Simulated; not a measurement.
**LiAu: equation of state with PBE**

Crystal: LiAu.

```
CELL_PARAMETERS angstrom
1.47779 0.85321 4.26473
-1.47779 0.85321 4.26473
0.00000 -1.70641 4.26473
ATOMIC_POSITIONS crystal
Au 0.00000 0.00000 0.00000
Li 0.50000 0.50000 0.50000
```

The cell comes from a database or a generator and needn't be the stable form of this composition.

```yaml
Program: an electronic-structure code
Task: equation of state
Functional: PBE
Potentials_or_basis: built-in PAW
Cutoff: 420 eV
Density_cutoff: 1680 eV
k_mesh: 11 × 11 × 11
Occupations: fermi-dirac, width 0.05 eV
Spin: no spin polarisation
```

```yaml
Equilibrium_volume: 16.02 Å³/atom
Bulk_modulus_at_fixed_shape_and_positions: 64 GPa
Pressure_derivative_of_the_bulk_modulus: 5.3
```

Energy against volume, from the lowest point:
```tsv
volume (Å³/atom)	energy (meV/atom)
15.164	10.04
15.486	3.60
15.809	0.38
16.132	0.00
16.454	2.11
16.777	6.43
17.100	12.68
```

All runs of the series together: 7.2 s on 2 threads of Intel(R) Xeon(R) 6975P-C (Granite Rapids), with other jobs on the host.

Caveat: the cell was scaled at fixed shape and fractional positions, which overstates the stiffness of a crystal with free parameters, most of all of layers and chains. Spin-orbit coupling is left out, which matters for the levels of Au.
